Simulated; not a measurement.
Crystal: MnRh.

```
CELL_PARAMETERS angstrom
3.04400 0.00000 0.00000
0.00000 3.04400 0.00000
0.00000 0.00000 3.04400
ATOMIC_POSITIONS crystal
Rh 0.50000 0.50000 0.50000
Mn 0.00000 0.00000 0.00000
```

Base run:

| Item | Value |
| --- | --- |
| Program | unnamed code |
| Functional | PBEsol |
| Potentials or basis | built-in PAW |
| Cutoff | 420 eV (not typed: the program's choice for these potentials) |
| k mesh | 7 × 7 × 7 |
| Occupations | fermi-dirac, width 0.05 eV |
| Spin | collinear spin, ferromagnetic start |
| Starting moments | [0.6, 4.0] μB |
| Fixed moment | 4.6 μB |

Its results: pressure -6.1 GPa; site moments Rh +0.74; Mn +3.64 μB.

The run is repeated on the same cell with these changes: fixed moment from 4.6 μB to 1.1 μB; moments at the start from [0.6, 4.0] to [0.14, 0.96]. What comes out?

Pressure -23.4 GPa; site moments Rh -0.31; Mn +1.42 μB.

Caveats: the total moment is fixed, so each spin has its own Fermi level; the PAW data sets come from PBE, with cores solved anew for the run's functional, which leaves a small shift of forces and pressure; the thresholds are loose for stress; the starting moments weren't kept (some runs).

Timing: two timed runs behind this (PBEsol single point; inputs of 2 atoms) took 1.7 s of wall time each, on 2 threads of Arm Neoverse V2. Launch command: `dft run input.yaml --threads 2 --pin off --max-ram 5632MiB --backend cpu --events-out ev --progress --plain --runs-dir out`. The hosts were shared with other jobs. The program was a development build.
